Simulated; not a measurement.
The system is C.

```xyz
12
Lattice="2.5221 0.0000 0.0000 -1.2611 2.1842 0.0000 0.0000 0.0000 12.3557" Properties=species:S:1:pos:R:3 pbc="T T T"
C     1.2611    0.7281    4.3760
C     0.0000    1.4561   10.5539
C     1.2611    0.7281    1.8018
C     0.0000    1.4561    7.9797
C     1.2611    0.7281    5.9205
C     0.0000    1.4561   12.0983
C     1.2611    0.7281    0.2574
C     0.0000    1.4561    6.4352
C     0.0000    0.0000   10.0390
C     0.0000    0.0000    3.8612
C     0.0000    0.0000    8.4945
C     0.0000    0.0000    2.3167
```

This is a hexagonal form of diamond, not graphite.

Base run:

* Program: an electronic-structure code
* Functional: revPBE
* Potentials or basis: built-in PAW
* Cutoff: 420 eV
* Density cutoff: 1680 eV
* k mesh: 12 × 12 × 3
* Occupations: fermi-dirac, width 0.05 eV
* Spin: no spin polarisation

Its results: band gap on the k mesh 4.38 eV, indirect (least direct gap 5.31 eV); pressure 6.7 GPa; largest force 0.330 eV/Å.

Problem. The run is repeated on the same cell with these changes: functional from revPBE to exchange-only PBE. What comes out?

Solution. Band gap on the k mesh 4.69 eV, indirect (least direct gap 5.44 eV); pressure 32.2 GPa; largest force 0.329 eV/Å.

Caveats: the potentials were made for another functional, which shifts forces and pressure; the PAW data sets come from PBE, with cores solved anew for the run's functional, which leaves a small shift of forces and pressure; the pressure on the cell as given is tens of GPa (some runs).

Not every run made on this cell is shown here.

Run times: of two timed runs behind this (inputs of 12 atoms), the shorter took 4.3 s of wall time and the longer 6.9 s, on 2 to 4 threads of Arm Neoverse V2 or Intel Xeon at 2.7 GHz. Among them: revPBE band structure, 4.3 s on 4 threads. Launch command of the longer: `dft run input.yaml --threads 2 --pin off --max-ram 5120MiB --backend cpu --events-out ev --progress --plain --runs-dir out`. The hosts were shared, so the times are rough. The program was a development build.
